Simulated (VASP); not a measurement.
TePd:

```xyz
4
Lattice="4.1589 0.0000 0.0000 -2.0794 3.6017 0.0000 0.0000 0.0000 5.6117" Properties=species:S:1:pos:R:3 pbc="T T T"
Te    0.0000    2.4011    1.4029
Te    2.0794    1.2006    4.2088
Pd    0.0000    0.0000    0.0000
Pd    0.0000    0.0000    2.8058
```

Base run:

* Program: VASP 6.6.1
* Functional: r2SCAN
* Potentials or basis: VASP PAW PBE potentials, release 64 (Te, Pd)
* Cutoff: 520 eV
* k mesh: 12 × 12 × 7
* Occupations: methfessel-paxton, width 0.1 eV
* Spin: no spin polarisation

Its results: pressure 3.9 GPa.

Task: The run is repeated on the same cell with these changes: functional from r2SCAN to LDA; potentials or basis from VASP PAW PBE potentials, release 64 (Te, Pd) to VASP PAW LDA potentials, release 64 (Te, Pd). What comes out?

Result: Pressure -2.6 GPa.

Caveats: the PAW data sets were made with another functional, which shifts forces and pressure a little (some runs).

Wall times with 4 atoms in the input: LDA band structure, 36 s; r2SCAN band structure, 2.3 min. They ran on 4 MPI ranks of Intel Xeon 6975P-C (Granite Rapids). This isn't a like-for-like benchmark. The hosts were shared with other jobs, which can slow a run.
